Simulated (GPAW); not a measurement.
Here is a GPAW 26.7.0 calculation.

The input run.py:

```python
from ase import Atoms
from ase.dft.bandgap import bandgap
from ase.io import write
from ase.units import GPa
from gpaw import GPAW, PW, setup_paths

setup_paths.insert(0, '.')

atoms = Atoms(['As', 'As', 'Ti', 'Ti'],
              cell=[[3.6801875022, 0.0, 0.0],
                    [-1.8400937511, 3.1871358676, 0.0],
                    [0.0, 0.0, 6.02366704]],
              scaled_positions=[[0.3333333333, 0.6666666667, 0.25],
                                [0.6666666667, 0.3333333333, 0.75],
                                [0.0, 0.0, 0.0],
                                [0.0, 0.0, 0.5]],
              pbc=True)

calc = GPAW(mode=PW(600),
            xc='PBEsol',
            kpts={'size': (8, 8, 5), 'gamma': True},
            occupations={'name': 'fermi-dirac', 'width': 0.05},
            nbands=33,
            convergence={'density': 1e-05, 'energy': 1e-05},
            maxiter=150,
            txt='gpaw.txt')
atoms.calc = calc
energy = atoms.get_potential_energy()
forces = atoms.get_forces()
stress = atoms.get_stress()
calc.write('gs.gpw')
write('result.traj', atoms)
print(f'Energy: {energy:.6f} eV')
print('Forces (eV/A):')
print(forces.round(4))
print('Stress (GPa):', (stress / GPa).round(3))
print('Fermi level:', round(calc.get_fermi_level(), 4), 'eV')
print(f'Gap: {bandgap(calc)[0]:.4f} eV, direct: {bandgap(calc, direct=True)[0]:.4f} eV')

path = atoms.cell.bandpath('GMKGALHA,LM,KH', npoints=80, eps=1e-4)
bs_calc = calc.fixed_density(kpts=path, symmetry='off', nbands=50,
                             convergence={'bands': 'CBM+6.0', 'eigenstates': 1e-6}, txt='bands.txt')
bs = bs_calc.band_structure()
bs.write('bs.json')
print(f'Gap on the path: {bandgap(bs_calc)[0]:.4f} eV')
```

Potentials or basis: PAW data sets generated in the run's folder for this functional, pw.

The run is started by

```sh
$ gpaw-setup -f PBEsol As Ti
$ OMP_NUM_THREADS=1 python run.py
```

Task: What does it give for the pressure?

Result: -3.4 GPa.

Task: What does it give for the band gap along the path?

Result: None (metal or under the smearing width).

Stress tensor (GPa, compression positive):
```
-4.01  0.00  0.00
 0.00 -4.01  0.00
 0.00  0.00 -2.24
```

The PBEsol band structure behind this (4 atoms in its input) took 2.2 min (wall time) on one thread of Arm Neoverse V2. The host was shared, so the time is rough.
